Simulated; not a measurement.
Sr2ZrO4: stable or not

It was relaxed at this level from a Materials Project cell.

Computed with DFT PBE, scalar-relativistic, plane waves, PAW. Plane waves to 420 eV, an 8×8×8 mesh through Γ for the 7-atom cell and 0.02 eV Gaussian smearing; no spin polarisation.

```
Sr Zr O
1.0
    -2.07498    2.07498    6.40320
     2.07498   -2.07498    6.40320
     2.07498    2.07498   -6.40320
Sr Zr O
2 1 4
Direct
  0.35260 0.35260 0.00000
  0.64740 0.64740 0.00000
  0.00000 0.00000 0.00000
  0.16540 0.16540 0.00000
  0.83460 0.83460 0.00000
  0.50000 0.00000 0.50000
  0.00000 0.50000 0.50000
```

Energies over the elements count from the elements' standard structures at the same level (O₂ as a molecule), with no fitted energy shifts.

Question: These tests were run: energy against the elements; elastic tensor. What do they show?

Answer:

```tsv
test	result
energy against the elements	−3.096 eV/atom
elastic tensor	least eigenvalue 52 GPa
```

It fails none of these tests. Competing phases weren't compared here. Phonons away from Γ weren't computed.

The run for the elastic tensor used an 8×8×8 k mesh.

Wall times with 7 atoms in the input, where recorded: PBE single point, 7.6 s; PBE cell relaxation, 2 min; PBE elastic-constant run, 15 min. They ran on one thread of Arm Neoverse V1. This isn't a like-for-like benchmark. The hosts were shared, and the program was a development build.
